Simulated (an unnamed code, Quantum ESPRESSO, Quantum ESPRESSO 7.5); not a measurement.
# Ti(0001) under a row of overlayers

Aim: how a monolayer of each of several elements shifts the work function of Ti(0001).

Program: Quantum ESPRESSO 7.5. Level of theory: plane-wave DFT, PBE, GBRV ultrasoft pseudopotentials (geometry by the unnamed code with PAW datasets; geometry under PBE). Results are calculated unless marked as measured.

**Measured values to reproduce.**

“Anisotropic work function of elemental crystals” (2019, arxiv:1902.07811) quotes from earlier work for Ti (polycrystalline sample, no single face): work function, loosely compared (polycrystalline sample, no single face) 4.33 eV.

Report form: the programs' logs are mostly left out.

## (1) Starting point

The cell holds 4 atoms: 4 Ti. Cell: a = 2.950 Å, b = 2.950 Å, c = 23.027 Å, α = 90.0°, β = 90.0°, γ = 60.0°. It derives from Ti. Vacuum lies along c.

This is the clean slab. Each overlayer is one atom a surface cell, set on the fcc site and held there by symmetry.

## (2) Geometry from the unnamed code, clean face

A relaxation in the unnamed code fixes the structure of this slab for the runs on it.

Contents of input.yaml:

```yaml
crystal:
  lattice:
    - [2.95, 0.0, 0.0]
    - [1.475, 2.5547749412, 0.0]
    - [0.0, 0.0, 23.0269]
  atoms:
    - { symbol: Ti, position: [0.6666666667, 0.6666666667, 0.3474197569] }
    - { symbol: Ti, position: [0.0, 0.0, 0.449139919] }
    - { symbol: Ti, position: [0.6666666667, 0.6666666667, 0.550860081] }
    - { symbol: Ti, position: [0.0, 0.0, 0.6525802431] }
kpoints:
  mp_grid: { grid: [12, 12, 1] }
hamiltonian:
  xc: pbe
scf:
  occupations: { method: fermi_dirac, width: 0.1 }
  convergence: { dr2_threshold: 1.0e-08 }
efield:
  axis: 3
  dipole_correction: true
  ramp_position: 0.97
  ramp_width: 0.04
relax:
  f_tol: 0.01
  constraints: [{ sites: [0, 1] }]
output:
  write_potential: true
  write_density: true
  volumetric_format: npy
```

Started as:

```
dft run input.yaml --threads 2 --pin off --max-ram 4096MiB --backend cpu --events-out ev --progress --plain --runs-dir out
```

Elapsed: 24 s, on 2 threads of Arm Neoverse V2, shared host; peak memory 0.41 GiB; 46 s of CPU time.

The steps of the relaxation:

```csv
step,energy less that of the first step (eV),largest force component (eV/Å)
1,0.0000,0.6136
2,-0.0393,0.4318
3,-0.0561,0.0119
4,-0.0561,0.0107
5,-0.0561,0.0006
```

The atoms that moved most (Å):

```
atom     dx     dy      dz  length
 Ti4  0.000  0.000  -0.115   0.115
 Ti3  0.000  0.000   0.061   0.061
```

The relaxed structure:

```cif
data_structure
_symmetry_space_group_name_H-M 'P 1'
_symmetry_Int_Tables_number 1
_cell_length_a 2.9500
_cell_length_b 2.9500
_cell_length_c 23.0269
_cell_angle_alpha 90.000
_cell_angle_beta 90.000
_cell_angle_gamma 60.000
_cell_volume 173.54
loop_
_atom_site_label
_atom_site_type_symbol
_atom_site_fract_x
_atom_site_fract_y
_atom_site_fract_z
_atom_site_occupancy
Ti1 Ti 0.66667 0.66667 0.34742 1
Ti2 Ti 0.00000 0.00000 0.44914 1
Ti3 Ti 0.66667 0.66667 0.55349 1
Ti4 Ti 0.00000 0.00000 0.64758 1
```

The relaxation lowers the energy by 14 meV an atom. Held were the atoms numbered 1 and 2; the forces quoted are those on the free ones.

Read from the output:

```
free energy                     : -9996.8765 eV
energy at zero smearing         : -9996.7501 eV
smearing term TS                : 0.2528 eV
Fermi energy                    : 2.870 eV
symmetry operations             : 6
work function of the upper face : 4.373 eV
work function of the lower face : 4.424 eV
dipole along the normal         : 0.002114 e·Å
```

## (3) Ground state, clean face

Open boundaries by another road: assume_isolated = 'esm' with bc1, the slab centred on z = 0.

Level of this step: plane-wave DFT, PBE, GBRV ultrasoft pseudopotentials (Quantum ESPRESSO 7.5).

Contents of clean.esm.in:

```
&control
  prefix = 'clean.esm'
  outdir = './out'
  pseudo_dir = './pseudo'
  calculation = 'scf'
  tprnfor = .true.
/
&system
  ibrav = 0
  nat = 4
  ntyp = 1
  ecutwfc = 40
  ecutrho = 200
  occupations = 'smearing'
  smearing = 'mv'
  degauss = 0.02
  assume_isolated = 'esm'
  esm_bc = 'bc1'
/
&electrons
  conv_thr = 1e-07
  mixing_beta = 0.4
  electron_maxstep = 120
  mixing_mode = 'local-TF'
/
ATOMIC_SPECIES
  Ti  47.8670  ti_pbe_v1.4.uspp.F.UPF
CELL_PARAMETERS angstrom
  2.95000000002073 0.00000000000000 0.00000000000000
  1.47500000001037 2.55477494118205 0.00000000000000
  0.00000000000000 0.00000000000000 23.02690000000000
ATOMIC_POSITIONS crystal
  Ti  0.666666666667 0.666666666667 -0.150080690351
  Ti  0.000000000000 0.000000000000 -0.048360528251
  Ti  0.666666666667 0.666666666667 0.055989324525
  Ti  -0.000000000000 0.000000000000 0.150080690351
K_POINTS automatic
  12 12 1 0 0 0
```

Started as:

```
OMP_NUM_THREADS=1 mpirun -n 2 pw.x -nk 2 -in clean.esm.in > clean.esm.out
```

Numbers from this step:

```
free energy                                                    : -6488.0528 eV
Fermi energy                                                   : -4.429 eV
vacuum line at the lower end of the cell, over the Fermi level : 4.447 eV
vacuum line at the upper end of the cell, over the Fermi level : 4.412 eV
```

The potential energy, planar mean oscillates, so the rows of the table below give means over windows of 1 Å about each position, cut where the curve ends. Its maxima inside the range that stand out by 2 % of the span (Å: eV): -2.3: -0.195, 0.1: -0.0755, 2.4: -1.40. Its minima: -3.5: -19.6, -1.1: -19.3, 1.3: -19.3, 3.5: -19.6.

Electrostatic potential energy of an electron; zero at the Fermi level. The potential energy, planar mean by z; means over each step:

z (Å), potential energy, planar mean (eV) and a bar from the least value:
```
      -11        4.4 ##############################
      -10        4.4 ##############################
       -9        4.4 ##############################
       -8        4.4 ##############################
       -7        4.4 ##############################
       -6        4.2 ##############################
       -5        2.4 ###########################
       -4       -9.6 #########
       -3      -10.9 #######
       -2       -3.6 ##################
       -1      -15.4 
        0       -1.8 #####################
        1      -13.5 ###
        2       -6.6 #############
        3      -11.0 #######
        4       -9.6 #########
        5        2.3 ###########################
        6        4.2 ##############################
        7        4.4 ##############################
        8        4.4 ##############################
        9        4.4 ##############################
       10        4.4 ##############################
       11        4.4 ##############################
```

The vacuum levels are read from the outermost 0.7 Å of the cell on either side.

The run needed 27 iterations to bring the estimated error under 1e-07 Ry; the largest force on any atom, held or free, is 0.67 eV/Å.

Inside the slab this potential holds the local part of the pseudopotentials, which can be repulsive at the nuclei; only its value in the vacuum has a meaning of its own.

## (4) Projected density of states, clean face

Projections on atomic orbitals tell which layers and orbitals hold the states near the zero of energy.

Contents of clean.pdos.in:

```
&projwfc
  prefix = 'clean.esm'
  outdir = './out'
  filpdos = 'clean.pdos'
  Emin = -12.429
  Emax = -0.429
  DeltaE = 0.1
  ngauss = 0
  degauss = 0.01
/
```

Started as:

```
OMP_NUM_THREADS=1 mpirun -n 2 projwfc.x -in clean.pdos.in > clean.pdos.out
```

Numbers from this step:

```
spilling of the projection : 0.0282
```

Projected DOS an atom over height of the atomic layer and energy from the Fermi level. Columns are the atomic layers from the bottom up.

Values in states/eV, 22 rows by 4 columns, each cell a mean:
```
2.53 1.63 1.27 2.07
2.31 1.25 1.02 1.94
1.39 0.92 0.77 1.35
1.77 1.79 1.65 1.68
1.11 0.98 1.14 1.21
0.91 1.15 1.16 0.86
0.99 1.13 1.21 1.09
0.61 0.91 1.04 0.77
0.38 0.54 0.59 0.41
0.27 0.24 0.24 0.28
0.30 0.31 0.31 0.30
0.10 0.13 0.13 0.10
0.16 0.20 0.20 0.16
0.10 0.12 0.12 0.10
0.04 0.13 0.14 0.05
0.03 0.08 0.09 0.03
0.01 0.02 0.02 0.01
0.00 0.00 0.00 0.00
0.00 0.00 0.00 0.00
0.00 0.00 0.00 0.00
0.00 0.00 0.00 0.00
0.00 0.00 0.00 0.00
```
Columns: height of the atomic layer (Å) from -3.46 to 3.46 (not evenly spaced); rows upwards: energy from the Fermi level (eV) from -8.00 to 0.500.

The atomic orbitals miss 2.8 % of the occupied states, so charges and projections are rough.

## (5) Geometry from the unnamed code, P overlayer

Level of this step: plane-wave DFT, PBE, unnamed-code PAW (unnamed code).

System of this step: Ti(0001), 4 layers, one monolayer of P on fcc sites. The cell holds 5 atoms: 4 Ti and 1 P. Its edges and angles: a = 2.950 Å, b = 2.950 Å, c = 26.027 Å, α = 90.0°, β = 90.0°, γ = 60.0°. It derives from Ti. Vacuum lies along c.

input.yaml, the sections that differ from step 2:

```yaml
crystal:
  lattice:
    - [2.95, 0.0, 0.0]
    - [1.475, 2.5547749412, 0.0]
    - [0.0, 0.0, 26.0269]
  atoms:
    - { symbol: Ti, position: [0.6666666667, 0.6666666667, 0.3189008295] }
    - { symbol: Ti, position: [0.0, 0.0, 0.4088961805] }
    - { symbol: Ti, position: [0.6666666667, 0.6666666667, 0.4988915315] }
    - { symbol: Ti, position: [0.0, 0.0, 0.5888868824] }
    - { symbol: P, position: [0.3333333333, 0.3333333333, 0.6678907714] }
# kpoints, hamiltonian, scf, efield, relax, output: as in step 2
```

Started as:

```
dft run input.yaml --threads 2 --pin off --max-ram 4096MiB --backend cpu --events-out ev --progress --plain --runs-dir out
```

Run time: 18 s. Hardware: 2 threads; peak memory 0.44 GiB; 36 s of CPU time.

The steps of the relaxation:

```
step  energy less that of the first step (eV)  largest force component (eV/Å)
   1                                   0.0000                          0.2796
   2                                  -0.0013                          0.3343
   3                                  -0.0123                          0.0337
   4                                  -0.0124                          0.0093
```

The atoms that moved most (Å):

| atom | dx | dy | dz | length |
| --- | --- | --- | --- | --- |
| P5 | 0.000 | 0.000 | -0.057 | 0.057 |
| Ti3 | 0.000 | 0.000 | 0.037 | 0.037 |
| Ti4 | 0.000 | 0.000 | -0.020 | 0.020 |

The relaxed structure:

```xyz
5
Lattice="2.9500 0.0000 0.0000 1.4750 2.5548 0.0000 0.0000 0.0000 26.0269" Properties=species:S:1:pos:R:3
Ti    2.9500    1.7032    8.3000
Ti    0.0000    0.0000   10.6423
Ti    2.9500    1.7032   13.0214
Ti    0.0000    0.0000   15.3066
P     1.4750    0.8516   17.3257
```

The relaxation lowers the energy by 2 meV an atom. Held were the atoms numbered 1 and 2; the forces quoted are those on the free ones.

Numbers from this step:

| Quantity | Value |
| --- | --- |
| free energy | -10753.5432 eV |
| energy at zero smearing | -10753.4247 eV |
| smearing term TS | 0.2370 eV |
| Fermi energy | 2.653 eV |
| work function of the upper face | 5.742 eV |
| work function of the lower face | 4.412 eV |
| dipole along the normal | -0.05538 e·Å |

## (6) Self-consistent run, P overlayer

Level of this step: plane-wave DFT, PBE, GBRV ultrasoft pseudopotentials (Quantum ESPRESSO 7.5).

Contents of P.esm.in:

```
&control
  prefix = 'P.esm'
  outdir = './out'
  pseudo_dir = './pseudo'
  calculation = 'scf'
  tprnfor = .true.
/
&system
  ibrav = 0
  nat = 5
  ntyp = 2
  ecutwfc = 40
  ecutrho = 200
  occupations = 'smearing'
  smearing = 'mv'
  degauss = 0.02
  assume_isolated = 'esm'
  esm_bc = 'bc1'
/
&electrons
  conv_thr = 1e-07
  mixing_beta = 0.4
  electron_maxstep = 120
  mixing_mode = 'local-TF'
/
ATOMIC_SPECIES
  Ti  47.8670  ti_pbe_v1.4.uspp.F.UPF
  P   30.9738  p_pbe_v1.5.uspp.F.UPF
CELL_PARAMETERS angstrom
  2.95000000002073 0.00000000000000 0.00000000000000
  1.47500000001037 2.55477494118205 0.00000000000000
  0.00000000000000 0.00000000000000 26.02690000000000
ATOMIC_POSITIONS crystal
  Ti  0.666666666667 0.666666666667 -0.173391140326
  Ti  -0.000000000000 -0.000000000000 -0.083395789326
  Ti  0.666666666667 0.666666666667 0.008013222325
  Ti  -0.000000000000 -0.000000000000 0.095814339618
  P   0.333333333333 0.333333333333 0.173391140326
K_POINTS automatic
  12 12 1 0 0 0
```

Started as:

```
OMP_NUM_THREADS=1 mpirun -n 2 pw.x -nk 2 -in P.esm.in > P.esm.out
```

This step gave:

- free energy: -6700.1587 eV
- Fermi energy: -5.119 eV
- vacuum line at the upper end of the cell, over the Fermi level: 5.791 eV

Electrostatic potential energy of an electron; zero at the Fermi level. Table of potential energy, planar mean by z:

z (Å), potential energy, planar mean (eV) and a bar from the least value:
```
    -12.5        4.4 ############################
    -12.0        4.4 ############################
    -11.5        4.4 ############################
    -11.0        4.4 ############################
    -10.5        4.4 ############################
    -10.0        4.4 ############################
     -9.5        4.4 ############################
     -9.0        4.4 ############################
     -8.5        4.4 ############################
     -8.0        4.4 ############################
     -7.5        4.4 ############################
     -7.0        4.2 ############################
     -6.5        3.8 ############################
     -6.0        2.5 ##########################
     -5.5       -0.9 ######################
     -5.0      -10.6 ###########
     -4.5      -19.5 
     -4.0       -9.4 ############
     -3.5       -0.6 ######################
     -3.0       -2.4 ####################
     -2.5      -14.3 ######
     -2.0      -17.9 ##
     -1.5       -5.6 #################
     -1.0       -0.2 #######################
     -0.5       -4.6 ##################
      0.0      -17.2 ###
      0.5      -15.3 #####
      1.0       -3.1 ###################
      1.5       -0.9 ######################
      2.0       -9.8 ############
      2.5      -19.1 
      3.0       -9.7 ############
      3.5       -1.6 #####################
      4.0       -7.4 ##############
      4.5      -16.5 ####
      5.0       -7.0 ###############
      5.5        2.5 ##########################
      6.0        5.0 #############################
      6.5        5.6 ##############################
      7.0        5.8 ##############################
      7.5        5.8 ##############################
      8.0        5.8 ##############################
      8.5        5.8 ##############################
      9.0        5.8 ##############################
      9.5        5.8 ##############################
     10.0        5.8 ##############################
     10.5        5.8 ##############################
     11.0        5.8 ##############################
     11.5        5.8 ##############################
     12.0        5.8 ##############################
     12.5        5.8 ##############################
```

The covered face stands at 5.79 eV against 4.41 eV when clean.

Inside the slab this potential holds the local part of the pseudopotentials, which can be repulsive at the nuclei; only its value in the vacuum has a meaning of its own.

## (7) Projected density of states, P overlayer

Contents of P.pdos.in:

```
&projwfc
  prefix = 'P.esm'
  outdir = './out'
  filpdos = 'P.pdos'
  Emin = -13.119
  Emax = -1.119
  DeltaE = 0.1
  ngauss = 0
  degauss = 0.01
/
```

Started as:

```
OMP_NUM_THREADS=1 mpirun -n 2 projwfc.x -in P.pdos.in > P.pdos.out
```

Read from the output:

* spilling of the projection: 0.0261

Projected DOS an atom over height of the atomic layer and energy from the Fermi level. Columns are the atomic layers from the bottom up.

Ten even steps from '_' (0.00 states/eV) to '@' (2.57 states/eV), each cell a mean:
```
%%****==..
@@++++++::
**--==++--
++++++==::
++++++==--
--======--
--==------
::==--::::
..::::..::
..........
____....::
______..::
________::
________::
__________
__________
__________
__________
__________
__________
__________
__________
```
Columns: height of the atomic layer (Å) from -4.51 to 4.51 (not evenly spaced); rows upwards: energy from the Fermi level (eV) from -8.00 to 0.700.

The atomic orbitals miss 2.6 % of the occupied states, so charges and projections are rough.

## (8) Relaxation with the unnamed code, As overlayer

Level of this step: plane-wave DFT, PBE, unnamed-code PAW (unnamed code).

System of this step: Ti(0001), 4 layers, one monolayer of As on fcc sites. The cell holds 5 atoms: 4 Ti and 1 As. Cell: a = 2.950 Å, b = 2.950 Å, c = 26.027 Å, α = 90.0°, β = 90.0°, γ = 60.0°. It derives from Ti. Vacuum lies along c.

input.yaml, as its differences from the input of step 5:

```diff
@@ -10,3 +10,3 @@
     - { symbol: Ti, position: [0.0, 0.0, 0.5888868824] }
-    - { symbol: P, position: [0.3333333333, 0.3333333333, 0.6678907714] }
+    - { symbol: As, position: [0.3333333333, 0.3333333333, 0.6737917868] }
 kpoints:
```

Started as:

```
dft run input.yaml --threads 2 --pin off --max-ram 4096MiB --backend cpu --events-out ev --progress --plain --runs-dir out
```

It took 25 s on 2 threads; peak memory 0.45 GiB; 49 s of CPU time.

The steps of the relaxation:

| step | energy less that of the first step (eV) | largest force component (eV/Å) |
| --- | --- | --- |
| 1 | 0.0000 | 0.2985 |
| 2 | 0.0055 | 0.3845 |
| 3 | -0.0130 | 0.0351 |
| 4 | -0.0132 | 0.0031 |

Relaxation step 2 was tried and not accepted.

Forces are held to the 6 operations that the run works with; a distortion that breaks them can't arise in this run.

The atoms that moved most (Å):

```csv
atom,dx,dy,dz,length
As5,0.000,0.000,-0.066,0.066
Ti4,0.000,0.000,-0.035,0.035
Ti3,0.000,0.000,0.035,0.035
```

Final coordinates:

```xyz
5
Lattice="2.9500 0.0000 0.0000 1.4750 2.5548 0.0000 0.0000 0.0000 26.0269" Properties=species:S:1:pos:R:3
Ti    2.9500    1.7032    8.3000
Ti    0.0000    0.0000   10.6423
Ti    2.9500    1.7032   13.0193
Ti    0.0000    0.0000   15.2919
As    1.4750    0.8516   17.4707
```

The relaxation lowers the energy by 3 meV an atom. Held were the atoms numbered 1 and 2; the forces quoted are those on the free ones.

Numbers from this step:

* free energy: -14854.2748 eV
* energy at zero smearing: -14854.1637 eV
* smearing term TS: 0.2221 eV
* Fermi energy: 3.357 eV
* work function of the upper face: 5.072 eV
* work function of the lower face: 4.409 eV
* dipole along the normal: -0.02763 e·Å

## (9) Self-consistent run, As overlayer

Level of this step: plane-wave DFT, PBE, GBRV ultrasoft pseudopotentials (Quantum ESPRESSO 7.5).

Contents of As.esm.in:

```
&control
  prefix = 'As.esm'
  outdir = './out'
  pseudo_dir = './pseudo'
  calculation = 'scf'
  tprnfor = .true.
/
&system
  ibrav = 0
  nat = 5
  ntyp = 2
  ecutwfc = 40
  ecutrho = 200
  occupations = 'smearing'
  smearing = 'mv'
  degauss = 0.02
  assume_isolated = 'esm'
  esm_bc = 'bc1'
/
&electrons
  conv_thr = 1e-07
  mixing_beta = 0.4
  electron_maxstep = 120
  mixing_mode = 'local-TF'
/
ATOMIC_SPECIES
  Ti  47.8670  ti_pbe_v1.4.uspp.F.UPF
  As  74.9216  as_pbe_v1.uspp.F.UPF
CELL_PARAMETERS angstrom
  2.95000000002073 0.00000000000000 0.00000000000000
  1.47500000001037 2.55477494118205 0.00000000000000
  0.00000000000000 0.00000000000000 26.02690000000000
ATOMIC_POSITIONS crystal
  Ti  0.666666666667 0.666666666667 -0.176176739117
  Ti  -0.000000000000 -0.000000000000 -0.086181388117
  Ti  0.666666666667 0.666666666667 0.005149012166
  Ti  -0.000000000000 -0.000000000000 0.092463315751
  As  0.333333333333 0.333333333333 0.176176739117
K_POINTS automatic
  12 12 1 0 0 0
```

Started as:

```
OMP_NUM_THREADS=1 mpirun -n 2 pw.x -nk 2 -in As.esm.in > As.esm.out
```

Numbers from this step:

| Item | Value |
| --- | --- |
| free energy | -7037.2509 eV |
| Fermi energy | -4.778 eV |
| vacuum line at the lower end of the cell, over the Fermi level | 4.444 eV |
| vacuum line at the upper end of the cell, over the Fermi level | 5.112 eV |

The potential energy, planar mean oscillates, so the rows of the table below give means over windows of 2.43 Å about each position, cut where the curve ends. Its maxima inside the range that stand out by 2 % of the span (Å: eV): -3.5: -0.215, -1.0: -0.177, 1.3: -0.592, 3.5: -1.11, 4.6: 36.7. Its minima: -4.6: -19.5, -2.2: -19.3, 0.1: -19.3, 2.4: -19.3, 3.9: -3.60, 5.3: -2.34.

Electrostatic potential energy of an electron; zero at the Fermi level. Table of potential energy, planar mean by z; means over each step:

```csv
z (Å),"potential energy, planar mean (eV)"
-11.75,4.44
-9.32,4.44
-6.89,3.56
-4.46,-8.51
-2.03,-8.33
0.40,-8.45
2.83,-8.64
5.26,11.1
7.69,5.07
10.12,5.11
12.55,5.11
```

The covered face stands at 5.11 eV against 4.41 eV when clean.

Inside the slab this potential holds the local part of the pseudopotentials, which can be repulsive at the nuclei; only its value in the vacuum has a meaning of its own.

[end of part 1 of 2]

[Logs are printed without paths, hosts, clocks, repeated set-up lines and the standing remarks that a program may print on its own settings, such as how far it seeks lower states.]

[Hosts, paths, dates, database ids (printed as entryN), source tags and the programs' standing remarks are cut or masked in the printed files.]

[Maps of the electrostatic potential energy from the unnamed code leave out the sawtooth potential of an applied field or a dipole correction, so their vacuum need not be flat; planar profiles and work functions include it.]
